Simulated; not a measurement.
Structure: AlAgS₂ (started from an entry of an open crystallographic database), at its r2SCAN minimum. The symmetry is P3m1 (No. 156, trigonal); a = 3.517 Å, c = 6.853 Å in the conventional setting, 18.35 Å³ an atom. Around Al lie 6 S at 2.38–2.46 Å; around Ag lie 4 S at 2.42–2.71 Å; around S lie 3 Al at 2.38 Å and 1 Ag at 2.42 Å; around S lie 3 Al at 2.46 Å and 3 Ag at 2.71 Å.

```
CELL_PARAMETERS angstrom
3.51691 0.00000 0.00000
-1.75846 3.04573 0.00000
0.00000 0.00000 6.85254
ATOMIC_POSITIONS crystal
Al 0.00000 0.00000 0.00829
Ag 0.33333 0.66667 0.54309
S 0.33333 0.66667 0.18922
S 0.66667 0.33333 0.80440
```

4 runs of a PAW code on this cell differ in the functional (and in the settings that go with it). Levels are in eV from each run's valence top; v1 is the last filled band, c1 the first empty one.

Run A, mean stress +7.4 GPa (compression positive):
```
point     v4     v3     v2     v1     c1     c2
    Γ  -0.98  -0.87  -0.07  -0.07   9.58  12.64
    M  -3.11  -2.78  -1.47  -0.45   9.46  11.95
    K  -4.16  -3.19  -1.47  -1.47  10.03  14.07
    A  -0.74  -0.74  -0.29  -0.29  11.99  12.51
```

Run B, mean stress +1.5 GPa (compression positive):
```
point     v4     v3     v2     v1    c1    c2
    Γ  -0.85  -0.79  -0.07  -0.07  1.78  4.72
    M  -2.33  -1.79  -1.07  -0.25  2.05  4.14
    K  -2.39  -1.78  -0.97  -0.97  2.75  5.42
    A  -0.59  -0.59  -0.30  -0.30  3.95  4.54
```

Run C, mean stress 0.0 GPa (compression positive):
```
point     v4     v3     v2     v1    c1    c2
    Γ  -0.90  -0.81  -0.08  -0.08  3.54  6.52
    M  -2.62  -2.09  -1.25  -0.31  3.73  5.95
    K  -2.91  -2.20  -1.15  -1.14  4.40  7.49
    A  -0.64  -0.64  -0.30  -0.30  5.82  6.39
```

Run D, mean stress 0.0 GPa (compression positive):
```
point     v4     v3     v2     v1    c1    c2
    Γ  -0.89  -0.81  -0.07  -0.07  2.86  5.81
    M  -2.59  -2.07  -1.23  -0.30  3.02  5.24
    K  -2.87  -2.17  -1.14  -1.12  3.71  6.74
    A  -0.63  -0.63  -0.30  -0.30  5.10  5.67
```

Task: Match the runs to PBE, HSE06, PBE0, Hartree-Fock.

Result: A is Hartree-Fock, B is PBE, C is PBE0, D is HSE06. In order of the gap: PBE 1.78, HSE06 2.86, PBE0 3.54, Hartree-Fock 9.42 eV.

Calculated for a static, non-magnetic cell.

Spin-orbit coupling is left out.

The program warns that its thresholds are loose for a hybrid's stress.

The meshes of the hybrids are coarse, so their gaps aren't converged to the digits shown.

Timing: 6 timed runs behind this (inputs of 4 atoms) needed 5.7 s to 2.3 min of wall time each (median 57 s), on 2 threads (processor not recorded). Among them: PBE band structure, 5.7 s; PBE relaxation, 17 s; r2SCAN relaxation, 36 s; PBE0 single point, 77 s; HSE06 single point, 80 s. Launch command: `dft run input.yaml --threads 2 --pin off --max-ram 2211MiB --backend cpu --events-out ev --progress --plain --runs-dir out`. This isn't a like-for-like benchmark. The program was a development build.
